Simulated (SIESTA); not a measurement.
## NbRu: equation of state with LDA

Crystal: NbRu.

```
Ru Nb
1.0
     3.18400    0.00000    0.00000
     0.00000    3.18400    0.00000
     0.00000    0.00000    3.18400
Ru Nb
1 1
Direct
  0.50000 0.50000 0.50000
  0.00000 0.00000 0.00000
```

```yaml
Program: SIESTA 5.4.2
Task: equation of state
Functional: LDA
Potentials_or_basis: PseudoDojo 0.4 standard (LDA files)
Basis: DZP (energy shift 0.003 Ry; two zetas on semicore shells)
Grid_cutoff: 800 Ry
Energy_shift: 0.003 Ry
k_mesh: 8 × 8 × 8
Occupations: fermi-dirac, width 0.05 eV
Spin: no spin polarisation
```

```yaml
Equilibrium_volume: 15.37 Å³/atom
Bulk_modulus: 269 GPa
Pressure_derivative_of_the_bulk_modulus: 4.5
```

Energy against volume, from the lowest point:
```
volume (Å³/atom)  energy (meV/atom)
          15.171               1.26
          15.494               0.00
          15.817               9.58
          16.139              28.84
          16.462              56.77
          16.785              92.36
          17.108             134.77
```

All runs of the series together: 9.6 min on 1 thread of Intel(R) Xeon(R) 6975P-C (Granite Rapids), with other jobs on the host.

Caveat: the basis of atomic orbitals isn't converged, which shifts pressures, moduli and gaps. LDA usually gives volumes a few per cent too small.
